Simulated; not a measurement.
A 4-atom cell of Li3Bi (Fm-3m) from a materials database, relaxed with r2SCAN, was run under altered settings. All numbers are computed, without spin polarisation but where a row says otherwise.

```
CELL_PARAMETERS angstrom
0.00000 3.35069 3.35069
3.35069 0.00000 3.35069
3.35069 3.35069 0.00000
ATOMIC_POSITIONS crystal
Li 0.75000 0.75000 0.75000
Li 0.50000 0.50000 0.50000
Li 0.25000 0.25000 0.25000
Bi 0.00000 0.00000 0.00000
```

The base run's other keys:
```yaml
kpoints:
  mp_grid: { grid: [4, 4, 4] }
hamiltonian:
  xc: hse06
scf:
  occupations: { method: fixed }
  n_extra_bands: 5
```

It takes 14 iterations with 1459 plane waves at 420 eV and 8 k points, and leaves a mean stress of -0.40 GPa. The gap over this mesh is 0.818 eV. It ran on 4 threads of Arm Neoverse V1, on a shared host.

Outcomes, with energy and stress as changes against the base:
```
                                     setting    outcome  ΔF (meV/atom)  Δ mean stress (GPa)  gap on the mesh (eV)  iterations  wall time
    PBE hybrid, exx coeff 0.5, omega 0.1 1/Å  converged              –                 -0.8                 1.849          16      9.9 s
PBE hybrid, exx coeff 0.05, omega 0.2078 1/Å  converged              –                 +0.5                 0.450          11      7.7 s
   PBE hybrid, exx coeff 0.75, omega 0.1 1/Å  converged              –                 -1.5                 2.691          17       10 s
                       scf.n_extra_bands: 24  converged            0.0                  0.0                 0.818          13      9.5 s
```
A dash marks a value that wasn't obtained or can't be compared. Stress is positive in compression. The base took 8.3 s.

- PBE hybrid, exx coeff 0.5, omega 0.1 1/Å. That is 50 % exact exchange, screened with ω = 0.1 1/Å, against HSE06's 25 % screened at 0.208 1/Å. The mean stress moves by -0.8 GPa and the gap on the mesh by +1.032 eV (to 1.849). Totals of different functionals aren't comparable. The program warns that on this mesh the truncation of the exchange isn't bounded, so part of the change can be an error of the mesh.
- PBE hybrid, exx coeff 0.05, omega 0.2078 1/Å. That is 5 % exact exchange, screened with ω = 0.2078 1/Å, against HSE06's 25 % screened at 0.208 1/Å. The mean stress moves by +0.5 GPa and the gap on the mesh by -0.368 eV (to 0.450). Totals of different functionals aren't comparable.
- PBE hybrid, exx coeff 0.75, omega 0.1 1/Å. That is 75 % exact exchange, screened with ω = 0.1 1/Å, against HSE06's 25 % screened at 0.208 1/Å. The mean stress moves by -1.5 GPa and the gap on the mesh by +1.873 eV (to 2.691). Totals of different functionals aren't comparable. The program warns that on this mesh the truncation of the exchange isn't bounded, so part of the change can be an error of the mesh.

Within 1 meV an atom, 0.1 GPa and 0.005 eV of the base stay: scf.n_extra_bands: 24.

Spin-orbit coupling is left out; in compounds of Pb, Bi, Tl or Hg it can lower a gap by up to about 1 eV, split its edges or invert the bands.

The stress of a hybrid is loosely converged in these runs.

The meshes of the hybrids are coarse, so their gaps aren't converged to the digits shown.
